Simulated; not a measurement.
AlAs:

```
CELL_PARAMETERS angstrom
0.00000 2.83040 2.83040
2.83040 0.00000 2.83040
2.83040 2.83040 0.00000
ATOMIC_POSITIONS crystal
As 0.75000 0.75000 0.75000
Al 0.00000 0.00000 0.00000
```

```yaml
Program: an electronic-structure code
Task: relaxation of cell and atoms
Functional: BLYP
Potentials_or_basis: built-in PAW
Cutoff: "420 eV (not typed: the program's choice for these potentials)"
k_mesh: 8 × 8 × 8
Occupations: fermi-dirac, width 0.05 eV
Spin: no spin polarisation
```

At the start: volume 22.67 Å³/atom.

Task: How do energy, volume and symmetry change on relaxing?

Result: It ends after 5 steps and the volume is 24.32 Å³/atom (+7.3 %); space group F-43m (No. 216, to 0.05 Å).

Step by step:
```tsv
step	energy change (eV)	largest force (eV/Å)	volume (Å³)
1	0.0000	0.0000	45.35
2	-0.0458	0.0000	48.06
3	-0.0470	0.0000	48.59
4	-0.0470	0.0000	48.65
5	-0.0480	0.0000	48.65
```

Final structure:
```
As Al
1.0
     0.00000    2.89746    2.89746
     2.89746    0.00000    2.89746
     2.89746    2.89746    0.00000
As Al
1 1
Direct
  0.75000 0.75000 0.75000
  0.00000 0.00000 0.00000
```

Caveat: the plane-wave basis is chosen anew once the cell has moved, so the energies of steps on either side of that aren't comparable; the PAW data sets come from PBE, with cores solved anew for the run's functional, which leaves a small shift of forces and pressure.

Cost: the BLYP cell relaxation behind this (2 atoms in its input) took 11 s of wall time on 2 threads of Intel Xeon at 2.5 GHz (Skylake/Cascade Lake), with a peak memory of 0.35 GiB. Command: `dft run input.yaml --threads 2 --pin off --max-ram 5632MiB --backend cpu --events-out ev --progress --plain --runs-dir out`. The host was shared, so the time is rough. The program was a development build.
